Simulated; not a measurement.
Sn2S3 — ³³S NMR of the central transition

Cell: an entry of the Crystallography Open Database (COD), taken as it stands.

Space group Pnma (No. 62); a = 8.8780, b = 3.7510, c = 14.0200 Å.

```csv
site,Wyckoff,site symmetry,x,y,z
Sn1,4c,.m.,0.1649,0.2500,0.0520
Sn5,4c,.m.,0.4851,0.7500,0.1694
S9,4c,.m.,0.9805,0.7500,0.1064
S13,4c,.m.,0.3388,0.7500,0.9952
S17,4c,.m.,0.2863,0.2500,0.2125
```

One atom of each set is listed.

Level of theory: DFT, PBE, plane waves and PAW (field gradients read without the response of the frozen cores, which leaves them typically 4 to 6 % off), scalar-relativistic, 420 eV cutoff, Γ-centred 4×8×3 k-points, Fermi–Dirac smearing 0.05 eV.

³³S has I = 3/2 and Q = -69.40 mb (Pyykkö 2018); at 9.4 T its Larmor frequency is ν₀ = 30.8 MHz. Only the quadrupole interaction is simulated: positions count from each site's isotropic chemical shift, and shift anisotropy, dipolar and J coupling are left out.

Q: Give C_Q, η, the quadrupolar product P_Q = |C_Q|(1 + η²/3)^½, the second-order isotropic shift and the breadth of the pattern (static powder) for each S site.

A: 

```json
{"site": "S9", "first shell": "3 Sn at 2.57–2.60 Å; also 1 Sn at 3.14 Å", "C_Q (MHz)": "7.17", "η": "0.34", "P_Q (MHz)": "7.30", "δ_QIS (ppm)": "-1410", "breadth (kHz)": "283"}
{"site": "S13", "first shell": "3 Sn at 2.56–2.77 Å", "C_Q (MHz)": "-9.04", "η": "0.97", "P_Q (MHz)": "10.4", "δ_QIS (ppm)": "-2838", "breadth (kHz)": "654"}
{"site": "S17", "first shell": "3 Sn at 2.50–2.65 Å", "C_Q (MHz)": "-8.79", "η": "0.23", "P_Q (MHz)": "8.86", "δ_QIS (ppm)": "-2077", "breadth (kHz)": "393"}
```

δ_QIS = −(ν_Q²/30ν₀²)[I(I+1) − 3/4](1 + η²/3) × 10⁶ ppm with ν_Q = 3|C_Q|/[2I(2I−1)]; it falls as 1/B₀² in ppm, and the breadth as 1/B₀ in kHz.

The largest force is 0.3 eV/Å, so the atoms aren't at the calculated equilibrium and relaxing them would move these values. Without spin–orbit coupling (the program notes it for Sn) the gradients can shift by some per cent, and by up to a factor of two, as the program warns.

Hardware: 1 thread of Intel Xeon Platinum 8259CL CPU @ 2.50GHz (Skylake/Cascade Lake) (x86_64; 16 cores open to the job, memory cap 3.0 GiB, no GPU), a shared host with a load of 0.6 a core. Wall time 2.2 min, CPU time 2.2 min, peak memory 1.4 GiB.
